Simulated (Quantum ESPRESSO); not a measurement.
# AlRh (P1) in Quantum ESPRESSO: convergence with k mesh

Aim: find how far k mesh must go before the results for AlRh settle, at PBEsol. This setting moves, with any that are tied to it; all else stays.

Program: Quantum ESPRESSO 7.5. These are calculated values, not measurements. Logs are shortened: lines on timing, memory, paths and dates and some standing lists are left out, and cuts for length are marked.

## 1. The cell of the first run

The typed cell holds 2 atoms: a = 2.977 Å, b = 2.977 Å, c = 2.977 Å, α = 90.00°, β = 90.00°, γ = 90.00°.

The cell comes from a database or a generator and needn't be the stable form of this composition.

The cell isn't the ideal one: atoms moved at random, drawn with an rms of 0.15 Å.

## 2. With k mesh 1 × 1 × 1

pw.in reads:

```
&CONTROL
  calculation = 'scf'
  prefix = 'pwscf'
  outdir = './tmp'
  pseudo_dir = './pseudo'
  tprnfor = .true.
  tstress = .true.
  disk_io = 'nowf'
/
&SYSTEM
  ibrav = 0
  nat = 2
  ntyp = 2
  ecutwfc = 45
  ecutrho = 360
  nbnd = 15
  occupations = 'smearing'
  smearing = 'fd'
  degauss = 0.00367493
/
&ELECTRONS
  conv_thr = 4d-10
  electron_maxstep = 120
  mixing_beta = 0.5
/
ATOMIC_SPECIES
Rh   102.9055 rh_pbesol_v1.4.uspp.F.UPF
Al    26.9815 al_pbesol_v1.uspp.F.UPF
CELL_PARAMETERS angstrom
   2.9773224700    0.0000000000    0.0000000000
   0.0000000000    2.9773224700    0.0000000000
   0.0000000000    0.0000000000    2.9773224700
ATOMIC_POSITIONS crystal
Rh     0.4925470000    0.4982110000    0.5052790000
Al     0.0443140000   -0.0157420000    0.0602890000
K_POINTS automatic
1 1 1 0 0 0
```

Potentials or basis: GBRV 1.5 PBEsol.

Run with:

```sh
OMP_NUM_THREADS=1 pw.x -in pw.in > pw.out
```

Run time: 3.9 s. Hardware: 1 thread of Arm Neoverse V2, shared host; peak memory 0.13 GiB.

What came out:

| Item | Value |
| --- | --- |
| Free energy | -2421.5253 eV |
| Pressure | 2.9 GPa |
| Largest force | 1.303 eV/Å |
| Band gap on the k mesh | 3.36 eV, direct |

## 3. With k mesh 3 × 3 × 3

Changes to pw.in since step 2:

```diff
@@ -36,2 +36,2 @@
 K_POINTS automatic
-1 1 1 0 0 0
+3 3 3 0 0 0
```

Potentials or basis: GBRV 1.5 PBEsol.

Run with:

```sh
OMP_NUM_THREADS=1 pw.x -in pw.in > pw.out
```

Run time: 5.3 s. Hardware: 1 thread of Arm Neoverse V2, shared host; peak memory 0.14 GiB.

Results:

* Free energy: -2421.7206 eV
* Pressure: 0.6 GPa
* Largest force: 1.512 eV/Å
* Band gap on the k mesh: 2.25 eV, direct

## 4. With k mesh 4 × 4 × 4

Changes to pw.in since step 3:

```diff
@@ -36,2 +36,2 @@
 K_POINTS automatic
-3 3 3 0 0 0
+4 4 4 0 0 0
```

Run with:

```sh
OMP_NUM_THREADS=1 pw.x -in pw.in > pw.out
```

It took 8.7 s on 1 thread of Arm Neoverse V2, shared host; peak memory 0.14 GiB.

What came out:

```
Free energy            : -2421.2717 eV
Pressure               : 5.5 GPa
Largest force          : 1.636 eV/Å
Band gap on the k mesh : none (metal or under the smearing width)
```

## 5. With k mesh 5 × 5 × 5

Changes to pw.in since step 4:

```diff
@@ -36,2 +36,2 @@
 K_POINTS automatic
-4 4 4 0 0 0
+5 5 5 0 0 0
```

Run with:

```sh
OMP_NUM_THREADS=1 pw.x -in pw.in > pw.out
```

Wall time 11 s (1 thread of Arm Neoverse V2, shared host); peak memory 0.15 GiB.

What came out:

* Free energy: -2421.4518 eV
* Pressure: 2.8 GPa
* Largest force: 1.624 eV/Å
* Band gap on the k mesh: none (metal or under the smearing width)

## 6. With k mesh 7 × 7 × 7

Changes to pw.in since step 5:

```diff
@@ -36,2 +36,2 @@
 K_POINTS automatic
-5 5 5 0 0 0
+7 7 7 0 0 0
```

Potentials or basis: GBRV 1.5 PBEsol.

Run with:

```sh
OMP_NUM_THREADS=1 pw.x -in pw.in > pw.out
```

Wall time 24 s (1 thread of Arm Neoverse V2, shared host); peak memory 0.17 GiB.

The run converged. Its results:

```yaml
Free_energy: -2421.4268 eV
Pressure: 2.9 GPa
Largest_force: 1.627 eV/Å
Band_gap_on_the_k_mesh: none (metal or under the smearing width)
```

## 7. With k mesh 8 × 8 × 8

Changes to pw.in since step 6:

```diff
@@ -36,2 +36,2 @@
 K_POINTS automatic
-7 7 7 0 0 0
+8 8 8 0 0 0
```

Run with:

```sh
OMP_NUM_THREADS=1 pw.x -in pw.in > pw.out
```

Run time: 38 s. Hardware: 1 thread of Arm Neoverse V2, shared host; peak memory 0.19 GiB.

Results (log left out):

```yaml
Free_energy: -2421.4194 eV
Pressure: 3.2 GPa
Largest_force: 1.633 eV/Å
Band_gap_on_the_k_mesh: none (metal or under the smearing width)
```

## 8. With k mesh 9 × 9 × 9

Changes to pw.in since step 7:

```diff
@@ -36,2 +36,2 @@
 K_POINTS automatic
-8 8 8 0 0 0
+9 9 9 0 0 0
```

Run with:

```sh
OMP_NUM_THREADS=1 pw.x -in pw.in > pw.out
```

It took 51 s on 1 thread of Arm Neoverse V2, shared host; peak memory 0.21 GiB.

The run converged. Its results:

| Quantity | Value |
| --- | --- |
| Free energy | -2421.4317 eV |
| Pressure | 2.9 GPa |
| Largest force | 1.637 eV/Å |
| Band gap on the k mesh | none (metal or under the smearing width) |

## 9. With k mesh 11 × 11 × 11

Changes to pw.in since step 8:

```diff
@@ -36,2 +36,2 @@
 K_POINTS automatic
-9 9 9 0 0 0
+11 11 11 0 0 0
```

Potentials or basis: GBRV 1.5 PBEsol.

Run with:

```sh
OMP_NUM_THREADS=1 pw.x -in pw.in > pw.out
```

Run time: 90 s. Hardware: 1 thread of Arm Neoverse V2, shared host; peak memory 0.28 GiB.

It converged, with:

```
Free energy            : -2421.4265 eV
Pressure               : 3.1 GPa
Largest force          : 1.640 eV/Å
Band gap on the k mesh : none (metal or under the smearing width)
```

## 10. With k mesh 13 × 13 × 13

Changes to pw.in since step 9:

```diff
@@ -36,2 +36,2 @@
 K_POINTS automatic
-11 11 11 0 0 0
+13 13 13 0 0 0
```

Potentials or basis: GBRV 1.5 PBEsol.

Run with:

```sh
OMP_NUM_THREADS=1 pw.x -in pw.in > pw.out
```

pw.out:

```text
This program is part of the open-source Quantum ESPRESSO suite
     for quantum simulation of materials; please cite
         "P. Giannozzi et al., J. Phys.:Condens. Matter 21 395502 (2009);
         "P. Giannozzi et al., J. Phys.:Condens. Matter 29 465901 (2017);
         "P. Giannozzi et al., J. Chem. Phys. 152 154105 (2020);
     in publications or presentations arising from this work. More details at

     G-vector sticks info
     --------------------
     sticks:   dense  smooth     PW     G-vecs:    dense   smooth      PW
     Sum         889     441    145                20377     7153    1357

     Using Slab Decomposition

     bravais-lattice index     =            0
     lattice parameter (alat)  =       5.6263  a.u.
     unit-cell volume          =     178.1042 (a.u.)^3
     number of atoms/cell      =            2
     number of atomic types    =            2
     number of electrons       =        18.00
     number of Kohn-Sham states=           15
     kinetic-energy cutoff     =      45.0000  Ry
     charge density cutoff     =     360.0000  Ry
     scf convergence threshold =      4.0E-10
     mixing beta               =       0.5000
     number of iterations used =            8  plain     mixing
     Exchange-correlation= SLA  PW   PSX  PSC
                           (   1   4  10   8   0   0   0)

     celldm(1)=   5.626324  celldm(2)=   0.000000  celldm(3)=   0.000000
     celldm(4)=   0.000000  celldm(5)=   0.000000  celldm(6)=   0.000000

     crystal axes: (cart. coord. in units of alat)
               a(1) = (   1.000000   0.000000   0.000000 )
               a(2) = (   0.000000   1.000000   0.000000 )
               a(3) = (   0.000000   0.000000   1.000000 )

     reciprocal axes: (cart. coord. in units 2 pi/alat)
               b(1) = (  1.000000  0.000000  0.000000 )
               b(2) = (  0.000000  1.000000  0.000000 )
               b(3) = (  0.000000  0.000000  1.000000 )

     PseudoPot. # 1 for Rh read from file:
     rh_pbesol_v1.4.uspp.F.UPF
     Pseudo is Ultrasoft + core correction, Zval = 15.0
     Generated by new atomic code, or converted to UPF format
     Using radial grid of  969 points,  7 beta functions with:
                l(1) =   0
                l(2) =   0
                l(3) =   1
                l(4) =   1
                l(5) =   2
                l(6) =   2
                l(7) =   2
     Q(r) pseudized with  8 coefficients,  rinner =    1.200   1.200   1.200
                                                       1.200   1.200

     PseudoPot. # 2 for Al read from file:
     al_pbesol_v1.uspp.F.UPF
     Pseudo is Ultrasoft + core correction, Zval =  3.0
     Generated by new atomic code, or converted to UPF format
     Using radial grid of  893 points,  3 beta functions with:
                l(1) =   0
                l(2) =   1
                l(3) =   2
     Q(r) pseudized with  8 coefficients,  rinner =    0.900   0.900   0.900
                                                       0.900   0.900

     atomic species   valence    mass     pseudopotential
     Rh               15.00   102.90550     Rh( 1.00)
     Al                3.00    26.98150     Al( 1.00)

     No symmetry found

   Cartesian axes

     site n.     atom                  positions (alat units)
         1        Rh     tau(   1) = (   0.4925470   0.4982110   0.5052790  )
         2        Al     tau(   2) = (   0.0443140  -0.0157420   0.0602890  )

     number of k points=  1099  Fermi-Dirac smearing, width (Ry)=  0.0037

     Number of k-points >= 100: set verbosity='high' to print them.

     Dense  grid:    20377 G-vectors     FFT dimensions: (  36,  36,  36)

     Smooth grid:     7153 G-vectors     FFT dimensions: (  25,  25,  25)

     Initial potential from superposition of free atoms

     starting charge      17.4976, renormalised to      18.0000

     negative rho (up, down):  5.348E-02 0.000E+00
     Starting wfcs are   16 randomized atomic wfcs

     Self-consistent Calculation

     iteration #  1     ecut=    45.00 Ry     beta= 0.50
     Davidson diagonalization with overlap
     ethr =  1.00E-02,  avg # of iterations =  4.7

     negative rho (up, down):  5.635E-02 0.000E+00

     total energy              =    -177.53598763 Ry
     estimated scf accuracy    <       0.99410997 Ry

     iteration #  2     ecut=    45.00 Ry     beta= 0.50
     Davidson diagonalization with overlap
     ethr =  5.52E-03,  avg # of iterations =  2.0

     negative rho (up, down):  5.496E-02 0.000E+00

     total energy              =    -177.80261226 Ry
     estimated scf accuracy    <       1.04538928 Ry

     iteration #  3     ecut=    45.00 Ry     beta= 0.50
     Davidson diagonalization with overlap
     ethr =  5.52E-03,  avg # of iterations =  1.1

     negative rho (up, down):  5.463E-02 0.000E+00

     total energy              =    -177.96973439 Ry
     estimated scf accuracy    <       0.00419036 Ry

     iteration #  4     ecut=    45.00 Ry     beta= 0.50
     Davidson diagonalization with overlap
     ethr =  2.33E-05,  avg # of iterations =  3.7

     negative rho (up, down):  5.478E-02 0.000E+00

     total energy              =    -177.97154246 Ry
     estimated scf accuracy    <       0.00101187 Ry

     iteration #  5     ecut=    45.00 Ry     beta= 0.50
     Davidson diagonalization with overlap
     ethr =  5.62E-06,  avg # of iterations =  1.4

     negative rho (up, down):  5.491E-02 0.000E+00

     total energy              =    -177.97159655 Ry
     estimated scf accuracy    <       0.00007691 Ry

     iteration #  6     ecut=    45.00 Ry     beta= 0.50
     Davidson diagonalization with overlap
     ethr =  4.27E-07,  avg # of iterations =  2.0

     negative rho (up, down):  5.491E-02 0.000E+00

     total energy              =    -177.97161010 Ry
     estimated scf accuracy    <       0.00000110 Ry

     iteration #  7     ecut=    45.00 Ry     beta= 0.50
     Davidson diagonalization with overlap
     ethr =  6.10E-09,  avg # of iterations =  2.2

     negative rho (up, down):  5.491E-02 0.000E+00

     total energy              =    -177.97161034 Ry
     estimated scf accuracy    <       0.00000005 Ry

     iteration #  8     ecut=    45.00 Ry     beta= 0.50
     Davidson diagonalization with overlap
     ethr =  2.86E-10,  avg # of iterations =  2.3

     negative rho (up, down):  5.491E-02 0.000E+00

     total energy              =    -177.97161035 Ry
     estimated scf accuracy    <       0.00000001 Ry

     iteration #  9     ecut=    45.00 Ry     beta= 0.50
     Davidson diagonalization with overlap
     ethr =  7.70E-11,  avg # of iterations =  1.0

     negative rho (up, down):  5.491E-02 0.000E+00

     total energy              =    -177.97161035 Ry
     estimated scf accuracy    <          7.5E-10 Ry

     iteration # 10     ecut=    45.00 Ry     beta= 0.50
     Davidson diagonalization with overlap
     ethr =  4.14E-12,  avg # of iterations =  2.1

     negative rho (up, down):  5.491E-02 0.000E+00

     End of self-consistent calculation

     Number of k-points >= 100: set verbosity='high' to print the bands.

     the Fermi energy is    16.4404 ev

!    total energy              =    -177.97161035 Ry
     estimated scf accuracy    <          1.0E-11 Ry
     smearing contrib. (-TS)   =      -0.00027808 Ry
     internal energy E=F+TS    =    -177.97133228 Ry

     The total energy is F=E-TS. E is the sum of the following terms:
     one-electron contribution =     -52.46509078 Ry
     hartree contribution      =      39.41025665 Ry
     xc contribution           =     -34.28353587 Ry
     ewald contribution        =    -130.63296228 Ry

     convergence has been achieved in  10 iterations

     negative rho (up, down):  5.491E-02 0.000E+00

     Forces acting on atoms (cartesian axes, Ry/au):

     atom    1 type  1   force =     0.04307092   -0.01252323    0.04532274
     atom    2 type  2   force =    -0.04307092    0.01252323   -0.04532274

     Total force =     0.090179     Total SCF correction =     0.000006

     Computing stress (Cartesian axis) and pressure

     negative rho (up, down):  5.491E-02 0.000E+00
          total   stress  (Ry/bohr**3)                   (kbar)     P=       30.14
   0.00017841  -0.00007648   0.00027430           26.24      -11.25       40.35
  -0.00007648   0.00026849  -0.00008039          -11.25       39.50      -11.83
   0.00027430  -0.00008039   0.00016772           40.35      -11.83       24.67

=------------------------------------------------------------------------------=
   JOB DONE.
=------------------------------------------------------------------------------=
```

It took 2.4 min on 1 thread of Arm Neoverse V2, shared host; peak memory 0.37 GiB.

Results:

```yaml
Free_energy: -2421.4271 eV
Pressure: 3.0 GPa
Largest_force: 1.639 eV/Å
Band_gap_on_the_k_mesh: none (metal or under the smearing width)
```

## 11. Result

```tsv
k mesh	energy less the tightest run, at zero smearing (meV/atom)	pressure (GPa)	largest force (eV/Å)	gap on the mesh (eV)	SCF cycles	CPU time (s)	peak memory (GiB)
1 × 1 × 1	-50.04	2.89	1.303	3.362	9	3.9	0.13
3 × 3 × 3	-147.71	0.60	1.512	2.250	9	5.3	0.14
4 × 4 × 4	80.09	5.49	1.636	0.000	10	8.7	0.14
5 × 5 × 5	-10.81	2.85	1.624	0.000	9	11	0.15
7 × 7 × 7	0.11	2.85	1.627	0.000	9	24	0.17
8 × 8 × 8	4.81	3.19	1.633	0.000	10	38	0.19
9 × 9 × 9	-2.64	2.92	1.637	0.000	10	51	0.21
11 × 11 × 11	0.69	3.10	1.640	0.000	10	90	0.28
13 × 13 × 13	0.00	3.01	1.639	0.000	10	140	0.37
```

Against the tightest run, the energy stays within 1 meV/atom from 11 × 11 × 11 on; the pressure stays within 0.1 GPa from 9 × 9 × 9 on; the largest force stays within 0.005 eV/Å from 9 × 9 × 9 on; the gap on the mesh stays within 0.01 eV from 4 × 4 × 4 on. Meshes of other sizes hit other points, so gaps and Fermi surfaces needn't settle smoothly. The tightest run that finished is the yardstick and may itself not be fully converged.
